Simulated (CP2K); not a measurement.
Runs of CP2K 2026.2 on PbO (Litharge). The structure is tetragonal, space group P4/nmm (No. 129). Conventional cell: a = 3.990 Å, b = 3.990 Å, c = 5.010 Å, α = 90.00°, β = 90.00°, γ = 90.00°. Pb (site symmetry 4mm) has 4 O at 2.33 Å as nearest neighbours. Around O (site symmetry -4m2) lie 4 Pb at 2.33 Å. 

| level | gap on the mesh (eV) | pressure (GPa) | largest force (eV/Å) |
| --- | --- | --- | --- |
| PBEsol | 1.11 | (a) | 0.26 |
| PBE | 1.19 | 5.0 | 0.24 |
| HLE16 | 1.89 | -5.6 | (b) |
| revPBE | (c) | 5.7 | 0.24 |
| LDA | 1.12 | 2.8 | 0.20 |
| OLYP | 1.36 | 5.4 | 0.06 |

Alike in all rows: task band structure; potentials or basis POTENTIAL_UZH Pb GTH-PBE-q4, O GTH-PBE-q6; TZVP-MOLOPT-PBE-GTH basis; no spin polarisation; cell as given; k mesh 7 × 7 × 6; smearing fermi-dirac 0.05 eV.

Task: Estimate the missing entries.

Result: (a) 3.5; (b) 1.84; (c) 1.23.

Caveats: spin-orbit coupling is left out, which as a rule narrows the gap of such compounds by several tenths of an eV; the mesh misses the band edges, which the band path finds closer together; the basis of atomic orbitals isn't converged, which shifts pressures, moduli and gaps; the potentials were made for another functional, which shifts forces and pressure (some runs); the potentials were made for a functional far from this one (some runs).

A k mesh can miss the band edges, and the runs leave out spin-orbit coupling on Pb.

Wall-clock times with 4 atoms in the input: LDA band structure, 11 s; revPBE band structure, 13 s; PBE band structure, 13 s; OLYP band structure, 13 s; PBEsol band structure, 14 s; HLE16 band structure, 16 s. They ran on one thread of AMD EPYC 9R45 (Zen 5). Launch command: `OMP_NUM_THREADS=1 cp2k.psmp -i pbo_bands.inp -o pbo_bands.out`. The times give a sense of scale, and aren't a controlled comparison. The hosts were shared with other jobs.
